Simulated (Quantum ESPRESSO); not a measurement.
# LuAs (Fm-3m) in Quantum ESPRESSO: further runs

Runs on LuAs. Level: LDA. Tasks: single point, equation of state.

All numbers are computed with Quantum ESPRESSO 7.5; they aren't measurements. Logs are shortened: lines on timing, memory, paths and dates and some standing lists are left out, and cuts for length are marked.

## 1. The crystal as given

Symmetry: Fm-3m, No. 225, cubic system. The conventional cell has a = 5.676 Å, b = 5.676 Å, c = 5.676 Å, α = 90.00°, β = 90.00°, γ = 90.00°. Lu (site symmetry m-3m) has 6 As at 2.84 Å as nearest neighbours. Around As (site symmetry m-3m) lie 6 Lu at 2.84 Å.

The cell is a database's computed one.

## 2. Single point, LDA, 21.49 Å³/atom

Input file pw.in:

```
&CONTROL
  calculation = 'scf'
  prefix = 'pwscf'
  outdir = './tmp'
  pseudo_dir = './pseudo'
  tprnfor = .true.
  tstress = .true.
  disk_io = 'nowf'
/
&SYSTEM
  ibrav = 0
  nat = 2
  ntyp = 2
  ecutwfc = 55
  ecutrho = 440
  nbnd = 22
  input_dft = 'pz'
  occupations = 'smearing'
  smearing = 'fd'
  degauss = 0.00367493
/
&ELECTRONS
  conv_thr = 4d-10
  electron_maxstep = 120
  mixing_beta = 0.5
/
ATOMIC_SPECIES
Lu   174.9668 Lu.paw.z_25.atompaw.wentzcovitch.v1.2.upf
As    74.9216 As.pbe-n-rrkjus_psl.0.2.UPF
CELL_PARAMETERS angstrom
   0.0000000000    2.7802522296    2.7802522296
   2.7802522296    0.0000000000    2.7802522296
   2.7802522296    2.7802522296    0.0000000000
ATOMIC_POSITIONS crystal
Lu     0.5000000000    0.5000000000    0.5000000000
As     0.0000000000    0.0000000000    0.0000000000
K_POINTS automatic
8 8 8 0 0 0
```

Potentials or basis: SSSP 1.3 efficiency PBE.

Command:

```sh
> OMP_NUM_THREADS=1 pw.x -in pw.in > pw.out
```

pw.out:

```text
This program is part of the open-source Quantum ESPRESSO suite
     for quantum simulation of materials; please cite
         "P. Giannozzi et al., J. Phys.:Condens. Matter 21 395502 (2009);
         "P. Giannozzi et al., J. Phys.:Condens. Matter 29 465901 (2017);
         "P. Giannozzi et al., J. Chem. Phys. 152 154105 (2020);
     in publications or presentations arising from this work. More details at

     file Lu.paw.z_25.atompaw.wentzcovitch.v1.2.upf: wavefunction(s)  6S 0P 5D 0D 0F renormalized

     IMPORTANT: XC functional enforced from input :
     Exchange-correlation= PZ
                           (   1   1   0   0   0   0   0)
     Any further DFT definition will be discarded
     Please, verify this is what you really want

     Message from routine setup:
     using ibrav=0 with symmetry is DISCOURAGED, use correct ibrav instead

     G-vector sticks info
     --------------------
     sticks:   dense  smooth     PW     G-vecs:    dense   smooth      PW
     Sum        1663     847    253                45143    16049    2733

     Using Slab Decomposition

     bravais-lattice index     =            0
     lattice parameter (alat)  =       7.4302  a.u.
     unit-cell volume          =     290.0542 (a.u.)^3
     number of atoms/cell      =            2
     number of atomic types    =            2
     number of electrons       =        30.00
     number of Kohn-Sham states=           22
     kinetic-energy cutoff     =      55.0000  Ry
     charge density cutoff     =     440.0000  Ry
     scf convergence threshold =      4.0E-10
     mixing beta               =       0.5000
     number of iterations used =            8  plain     mixing
     Exchange-correlation= PZ
                           (   1   1   0   0   0   0   0)

     celldm(1)=   7.430158  celldm(2)=   0.000000  celldm(3)=   0.000000
     celldm(4)=   0.000000  celldm(5)=   0.000000  celldm(6)=   0.000000

     crystal axes: (cart. coord. in units of alat)
               a(1) = (   0.000000   0.707107   0.707107 )
               a(2) = (   0.707107   0.000000   0.707107 )
               a(3) = (   0.707107   0.707107   0.000000 )

     reciprocal axes: (cart. coord. in units 2 pi/alat)
               b(1) = ( -0.707107  0.707107  0.707107 )
               b(2) = (  0.707107 -0.707107  0.707107 )
               b(3) = (  0.707107  0.707107 -0.707107 )

     PseudoPot. # 1 for Lu read from file:
     Lu.paw.z_25.atompaw.wentzcovitch.v1.2.upf
     Pseudo is Projector augmented-wave + core cor, Zval = 25.0
     Generated using ATOMPAW code
     Shape of augmentation charge: BESSEL
     Using radial grid of 1118 points,  8 beta functions with:
                l(1) =   0
                l(2) =   0
                l(3) =   1
                l(4) =   1
                l(5) =   2
                l(6) =   2
                l(7) =   3
                l(8) =   3
     Q(r) pseudized with 0 coefficients

     PseudoPot. # 2 for As read from file:
     As.pbe-n-rrkjus_psl.0.2.UPF
     Pseudo is Ultrasoft + core correction, Zval =  5.0
     Generated using "atomic" code by A. Dal Corso  v.5.0.99 svn rev. 10869
     Using radial grid of 1209 points,  4 beta functions with:
                l(1) =   0
                l(2) =   0
                l(3) =   1
                l(4) =   1
     Q(r) pseudized with 0 coefficients

     atomic species   valence    mass     pseudopotential
     Lu               25.00   174.96680     Lu( 1.00)
     As                5.00    74.92160     As( 1.00)

     48 Sym. Ops., with inversion, found

   Cartesian axes

     site n.     atom                  positions (alat units)
         1        Lu     tau(   1) = (   0.7071068   0.7071068   0.7071068  )
         2        As     tau(   2) = (   0.0000000   0.0000000   0.0000000  )

     number of k points=    29  Fermi-Dirac smearing, width (Ry)=  0.0037
                       cart. coord. in units 2pi/alat
        k(    1) = (   0.0000000   0.0000000   0.0000000), wk =   0.0039062
        k(    2) = (   0.0883883   0.0883883  -0.0883883), wk =   0.0312500
        k(    3) = (   0.1767767   0.1767767  -0.1767767), wk =   0.0312500
        k(    4) = (   0.2651650   0.2651650  -0.2651650), wk =   0.0312500
        k(    5) = (  -0.3535534  -0.3535534   0.3535534), wk =   0.0156250
        k(    6) = (   0.1767767   0.0000000   0.0000000), wk =   0.0234375
[... 21 lines left out ...]
        k(   28) = (  -0.7071068   0.1767767  -0.0000000), wk =   0.0468750
        k(   29) = (  -0.7071068   0.3535534   0.0000000), wk =   0.0234375

     Dense  grid:    45143 G-vectors     FFT dimensions: (  50,  50,  50)

     Smooth grid:    16049 G-vectors     FFT dimensions: (  36,  36,  36)

     Initial potential from superposition of free atoms

     starting charge      29.9960, renormalised to      30.0000
     Starting wfcs are   36 randomized atomic wfcs

     Self-consistent Calculation

     iteration #  1     ecut=    55.00 Ry     beta= 0.50
     Davidson diagonalization with overlap
     ethr =  1.00E-02,  avg # of iterations =  6.3

     Threshold (ethr) on eigenvalues was too large:
     Diagonalizing with lowered threshold

     Davidson diagonalization with overlap
     ethr =  2.53E-04,  avg # of iterations =  3.6

     total energy              =   -1081.02186613 Ry
     estimated scf accuracy    <       0.07394062 Ry

     iteration #  2     ecut=    55.00 Ry     beta= 0.50
     Davidson diagonalization with overlap
     ethr =  2.46E-04,  avg # of iterations =  2.3
[... 43 lines left out ...]
     total energy              =   -1081.04634866 Ry
     estimated scf accuracy    <       0.00000011 Ry

     iteration #  9     ecut=    55.00 Ry     beta= 0.50
     Davidson diagonalization with overlap
     ethr =  3.82E-10,  avg # of iterations =  2.1

     End of self-consistent calculation

          k = 0.0000 0.0000 0.0000 (  1989 PWs)   bands (ev):

   -42.8964 -13.5374 -13.5374 -13.5374   1.1666   8.2939   8.2939   8.2939
     8.3429   8.3974   8.3974   8.3974  13.8255  13.8255  13.8255  14.3805
    14.3805  14.3805  15.3827  15.3827  16.8899  21.3240

          k = 0.0884 0.0884-0.0884 (  1995 PWs)   bands (ev):

   -42.8956 -13.5650 -13.5399 -13.5399   1.3844   8.2848   8.3032   8.3032
     8.3463   8.3912   8.3912   8.3976  12.1427  12.8110  12.8110  14.7620
    14.7620  14.8903  16.6102  16.6102  18.1781  22.0006
[... 13 lines left out ...]
          k =-0.3536-0.3536 0.3536 (  2006 PWs)   bands (ev):

   -42.8912 -13.7210 -13.5542 -13.5542   3.1422   7.6621   8.3563   8.3563
     8.3608   8.3829   8.3829   8.3990   8.4079  10.7643  10.7643  16.9449
    17.2909  17.2909  17.3750  20.6139  20.6139  22.5544

          k = 0.1768 0.0000 0.0000 (  2005 PWs)   bands (ev):

   -42.8954 -13.5625 -13.5463 -13.5463   1.4456   8.2918   8.3014   8.3014
     8.3476   8.3918   8.3920   8.3920  11.6457  12.9537  12.9537  13.9350
    15.5421  15.7467  15.7467  16.3427  19.1601  22.2246

          k = 0.2652 0.0884-0.0884 (  1992 PWs)   bands (ev):

   -42.8939 -13.6106 -13.5551 -13.5511   1.8801   8.2754   8.3164   8.3235
     8.3549   8.3781   8.3830   8.3926  10.3484  11.8839  12.2247  14.2027
    15.8512  16.0732  17.2837  17.8678  20.9590  22.9453
[... 19 lines left out ...]
          k =-0.0884-0.2652 0.2652 (  1992 PWs)   bands (ev):

   -42.8927 -13.6526 -13.5698 -13.5455   2.3346   8.2397   8.3330   8.3487
     8.3609   8.3670   8.3769   8.3939   9.4543  11.2444  11.3071  15.5565
    15.7389  16.7514  17.7422  19.7493  20.6396  23.0805

          k = 0.0000-0.1768 0.1768 (  1985 PWs)   bands (ev):

   -42.8945 -13.5964 -13.5559 -13.5395   1.7163   8.2752   8.3094   8.3211
     8.3518   8.3803   8.3876   8.3950  10.9239  11.9827  12.1420  14.8442
    15.6625  15.7453  16.1290  18.4583  19.7281  22.8404

          k = 0.3536 0.0000 0.0000 (  1996 PWs)   bands (ev):

   -42.8929 -13.6190 -13.5679 -13.5679   2.0694   8.3074   8.3155   8.3155
     8.3605   8.3789   8.3804   8.3804   9.8302  12.3913  12.3913  13.1049
    15.9591  17.0092  17.4503  17.4503  21.7627  23.2412

          k = 0.4419 0.0884-0.0884 (  2001 PWs)   bands (ev):

   -42.8915 -13.6560 -13.5807 -13.5767   2.4595   8.2991   8.3272   8.3520
     8.3670   8.3686   8.3764   8.3816   9.3239  11.3741  11.9625  13.6026
    16.6608  17.3362  18.1328  18.5510  20.0357  23.1620
[... 7 lines left out ...]
          k =-0.0884-0.4419 0.4419 (  1995 PWs)   bands (ev):

   -42.8902 -13.6795 -13.6174 -13.5672   3.0161   8.2654   8.3599   8.3630
     8.3713   8.3763   8.3815   8.3936   8.7049  10.2774  11.0302  15.6673
    16.9645  17.0679  18.4840  19.9401  20.2081  22.8184

          k = 0.0000-0.3536 0.3536 (  2005 PWs)   bands (ev):

   -42.8912 -13.6665 -13.6059 -13.5544   2.7790   8.2394   8.3437   8.3644
     8.3656   8.3705   8.3712   8.3871   8.9080  10.6425  10.9852  16.0896
    16.8800  17.1486  17.2914  19.1559  22.1385  22.7147

          k = 0.5303-0.0000 0.0000 (  2004 PWs)   bands (ev):

   -42.8905 -13.6696 -13.5896 -13.5896   2.5218   8.3192   8.3192   8.3666
     8.3673   8.3757   8.3757   8.3757   9.3906  12.2404  12.2404  12.4623
    16.4348  16.9783  18.2408  18.2408  19.6073  24.9754

          k =-0.0884-0.6187 0.6187 (  2009 PWs)   bands (ev):

   -42.8897 -13.6795 -13.6066 -13.5921   2.6895   8.3134   8.3248   8.3627
     8.3744   8.3774   8.3776   8.3816   9.5643  11.0486  11.9545  13.2471
    16.9220  17.1427  18.1020  18.2887  19.5994  23.9193

          k = 0.0000-0.5303 0.5303 (  2003 PWs)   bands (ev):

   -42.8896 -13.6631 -13.6388 -13.5828   2.8930   8.3050   8.3430   8.3630
     8.3686   8.3790   8.3822   8.3869   9.6901   9.8743  11.4381  14.2085
    17.5187  17.5555  18.0582  18.5626  20.2283  23.1486

          k =-0.7071 0.0000 0.0000 (  2012 PWs)   bands (ev):

   -42.8895 -13.6890 -13.5985 -13.5985   2.6224   8.3165   8.3165   8.3616
     8.3738   8.3769   8.3769   8.3828   9.6690  12.2298  12.2453  12.2453
    16.0529  16.6548  18.2209  18.2209  19.6583  24.6270

          k = 0.3536 0.1768 0.0000 (  2000 PWs)   bands (ev):

   -42.8924 -13.6423 -13.5790 -13.5553   2.3092   8.2714   8.3248   8.3456
     8.3629   8.3678   8.3779   8.3882   9.5381  11.4206  11.5119  14.5209
    16.4547  17.0662  17.2319  19.1611  20.8263  23.0173

          k =-0.2652-0.4419 0.6187 (  1999 PWs)   bands (ev):

   -42.8910 -13.6763 -13.5954 -13.5643   2.8043   8.2539   8.3463   8.3624
     8.3657   8.3726   8.3768   8.3860   8.8620  10.6794  11.1017  15.2285
    17.0227  17.3482  18.1730  19.0788  21.0863  22.4042
[... 13 lines left out ...]
          k =-0.0884-0.4419 0.6187 (  1996 PWs)   bands (ev):

   -42.8897 -13.6665 -13.6262 -13.5886   2.9138   8.3049   8.3438   8.3603
     8.3722   8.3755   8.3812   8.3912   9.4033  10.2474  10.9986  14.9314
    16.7353  17.4068  18.2592  18.8096  20.8022  23.1236

          k = 0.0000-0.3536 0.5303 (  2004 PWs)   bands (ev):

   -42.8900 -13.6623 -13.6327 -13.5779   2.9644   8.2955   8.3514   8.3610
     8.3690   8.3785   8.3797   8.3923   9.0753  10.2575  10.9099  15.8903
    16.1596  17.3833  18.0520  19.4069  21.1840  23.3972

          k =-0.7071 0.1768-0.0000 (  2004 PWs)   bands (ev):

   -42.8895 -13.6757 -13.6118 -13.6009   2.7711   8.3142   8.3268   8.3610
     8.3727   8.3756   8.3827   8.3836   9.7706  10.9430  11.0425  14.0272
    16.3909  17.7376  18.0572  18.2274  20.0053  23.7735

          k =-0.7071 0.3536 0.0000 (  1984 PWs)   bands (ev):

   -42.8895 -13.6438 -13.6438 -13.6032   2.9337   8.3103   8.3487   8.3487
     8.3730   8.3730   8.3827   8.3956  10.1502  10.1502  10.1986  16.1002
    16.1002  16.4703  18.2340  18.6880  22.6869  23.3459

     the Fermi energy is    12.9601 ev

!    total energy              =   -1081.04634871 Ry
     estimated scf accuracy    <          7.8E-11 Ry
     smearing contrib. (-TS)   =      -0.00018869 Ry
     internal energy E=F+TS    =   -1081.04616003 Ry

     The total energy is F=E-TS. E is the sum of the following terms:
     one-electron contribution =    -448.46911134 Ry
     hartree contribution      =     202.77951311 Ry
     xc contribution           =     -50.35871686 Ry
     ewald contribution        =    -309.53997176 Ry
     one-center paw contrib.   =    -475.45787318 Ry

     convergence has been achieved in   9 iterations

     Forces acting on atoms (cartesian axes, Ry/au):

     atom    1 type  1   force =     0.00000000    0.00000000    0.00000000
     atom    2 type  2   force =     0.00000000   -0.00000000   -0.00000000

     Total force =     0.000000     Total SCF correction =     0.000000

     Computing stress (Cartesian axis) and pressure

          total   stress  (Ry/bohr**3)                   (kbar)     P=        1.91
   0.00001296  -0.00000000  -0.00000000            1.91       -0.00       -0.00
  -0.00000000   0.00001296  -0.00000000           -0.00        1.91       -0.00
  -0.00000000  -0.00000000   0.00001296           -0.00       -0.00        1.91

=------------------------------------------------------------------------------=
   JOB DONE.
=------------------------------------------------------------------------------=
```

Run time: 33 s. Hardware: 1 thread of Arm Neoverse V2, shared host; peak memory 0.48 GiB.

Results:

| Quantity | Value |
| --- | --- |
| Free energy | -14708.3849 eV |
| Pressure | 0.2 GPa |
| Band gap on the k mesh | none (metal or under the smearing width) |

Caveat: the potentials were made for another functional, which shifts forces and pressure.

## 3. Single point, LDA, 21.95 Å³/atom

pw.in, as its differences from that of step 2:

```diff
@@ -30,5 +30,5 @@
 CELL_PARAMETERS angstrom
-   0.0000000000    2.7802522296    2.7802522296
-   2.7802522296    0.0000000000    2.7802522296
-   2.7802522296    2.7802522296    0.0000000000
+   0.0000000000    2.7998321158    2.7998321158
+   2.7998321158    0.0000000000    2.7998321158
+   2.7998321158    2.7998321158    0.0000000000
 ATOMIC_POSITIONS crystal
```

Potentials or basis: SSSP 1.3 efficiency PBE.

Command:

```sh
> OMP_NUM_THREADS=1 pw.x -in pw.in > pw.out
```

Run time: 34 s. Hardware: 1 thread of Arm Neoverse V2, shared host; peak memory 0.49 GiB.

The run converged. Its results:

```
Free energy            : -14708.3816 eV
Pressure               : -1.6 GPa
Band gap on the k mesh : none (metal or under the smearing width)
```

Caveat: the potentials were made for another functional, which shifts forces and pressure.

## 4. Single point, LDA, 22.41 Å³/atom

pw.in, as its differences from that of step 3:

```diff
@@ -30,5 +30,5 @@
 CELL_PARAMETERS angstrom
-   0.0000000000    2.7998321158    2.7998321158
-   2.7998321158    0.0000000000    2.7998321158
-   2.7998321158    2.7998321158    0.0000000000
+   0.0000000000    2.8191419130    2.8191419130
+   2.8191419130    0.0000000000    2.8191419130
+   2.8191419130    2.8191419130    0.0000000000
 ATOMIC_POSITIONS crystal
```

Command:

```sh
> OMP_NUM_THREADS=1 pw.x -in pw.in > pw.out
```

It took 34 s on 1 thread of Arm Neoverse V2, shared host; peak memory 0.5 GiB.

Results (log left out):

- Free energy: -14708.3680 eV
- Pressure: -3.3 GPa
- Band gap on the k mesh: none (metal or under the smearing width)

Caveat: the potentials were made for another functional, which shifts forces and pressure.

## 5. Single point, LDA, 22.86 Å³/atom

pw.in, as its differences from that of step 4:

```diff
@@ -30,5 +30,5 @@
 CELL_PARAMETERS angstrom
-   0.0000000000    2.8191419130    2.8191419130
-   2.8191419130    0.0000000000    2.8191419130
-   2.8191419130    2.8191419130    0.0000000000
+   0.0000000000    2.8381907470    2.8381907470
+   2.8381907470    0.0000000000    2.8381907470
+   2.8381907470    2.8381907470    0.0000000000
 ATOMIC_POSITIONS crystal
```

Command:

```sh
> OMP_NUM_THREADS=1 pw.x -in pw.in > pw.out
```

Wall time 34 s (1 thread of Arm Neoverse V2, shared host); peak memory 0.51 GiB.

It converged, with:

```yaml
Free_energy: -14708.3452 eV
Pressure: -4.9 GPa
Band_gap_on_the_k_mesh: none (metal or under the smearing width)
```

Caveat: the potentials were made for another functional, which shifts forces and pressure.

## 6. Single point, LDA, 23.32 Å³/atom

pw.in, as its differences from that of step 5:

```diff
@@ -30,5 +30,5 @@
 CELL_PARAMETERS angstrom
-   0.0000000000    2.8381907470    2.8381907470
-   2.8381907470    0.0000000000    2.8381907470
-   2.8381907470    2.8381907470    0.0000000000
+   0.0000000000    2.8569872600    2.8569872600
+   2.8569872600    0.0000000000    2.8569872600
+   2.8569872600    2.8569872600    0.0000000000
 ATOMIC_POSITIONS crystal
```

Potentials or basis: SSSP 1.3 efficiency PBE.

Command:

```sh
> OMP_NUM_THREADS=1 pw.x -in pw.in > pw.out
```

It took 38 s on 1 thread of Arm Neoverse V2, shared host; peak memory 0.52 GiB.

It converged, with:

| Item | Value |
| --- | --- |
| Free energy | -14708.3141 eV |
| Pressure | -6.3 GPa |
| Band gap on the k mesh | none (metal or under the smearing width) |

Caveat: the potentials were made for another functional, which shifts forces and pressure.

## 7. Single point, LDA, 23.78 Å³/atom

pw.in, as its differences from that of step 6:

```diff
@@ -30,5 +30,5 @@
 CELL_PARAMETERS angstrom
-   0.0000000000    2.8569872600    2.8569872600
-   2.8569872600    0.0000000000    2.8569872600
-   2.8569872600    2.8569872600    0.0000000000
+   0.0000000000    2.8755396452    2.8755396452
+   2.8755396452    0.0000000000    2.8755396452
+   2.8755396452    2.8755396452    0.0000000000
 ATOMIC_POSITIONS crystal
```

Command:

```sh
> OMP_NUM_THREADS=1 pw.x -in pw.in > pw.out
```

Run time: 39 s. Hardware: 1 thread of Arm Neoverse V2, shared host; peak memory 0.53 GiB.

Results (log left out):

- Free energy: -14708.2755 eV
- Pressure: -7.6 GPa
- Band gap on the k mesh: none (metal or under the smearing width)

Caveat: the potentials were made for another functional, which shifts forces and pressure.

## 8. Single point, LDA, 24.23 Å³/atom

pw.in, as its differences from that of step 7:

```diff
@@ -30,5 +30,5 @@
 CELL_PARAMETERS angstrom
-   0.0000000000    2.8755396452    2.8755396452
-   2.8755396452    0.0000000000    2.8755396452
-   2.8755396452    2.8755396452    0.0000000000
+   0.0000000000    2.8938556781    2.8938556781
+   2.8938556781    0.0000000000    2.8938556781
+   2.8938556781    2.8938556781    0.0000000000
 ATOMIC_POSITIONS crystal
```

Command:

```sh
> OMP_NUM_THREADS=1 pw.x -in pw.in > pw.out
```

It took 40 s on 1 thread of Arm Neoverse V2, shared host; peak memory 0.54 GiB.

The run converged. Its results:

```yaml
Free_energy: -14708.2302 eV
Pressure: -8.6 GPa
Band_gap_on_the_k_mesh: none (metal or under the smearing width)
```

Caveat: the potentials were made for another functional, which shifts forces and pressure.

## 9. Equation of state, LDA

Potentials or basis: SSSP 1.3 efficiency PBE.

No new run: the results of the series are fitted here.

Results:

```yaml
Equilibrium_volume: 21.58 Å³/atom
Bulk_modulus: 92 GPa
Pressure_derivative_of_the_bulk_modulus: 4.0
```

Energy against volume, from the lowest point:
```tsv
volume (Å³/atom)	energy (meV/atom)
21.491	0.00
21.948	1.65
22.405	8.43
22.863	19.85
23.320	35.39
23.777	54.69
24.234	77.35
```

Caveat: the potentials were made for another functional, which shifts forces and pressure. The run has no spin-orbit coupling, so splittings on Lu are missing.
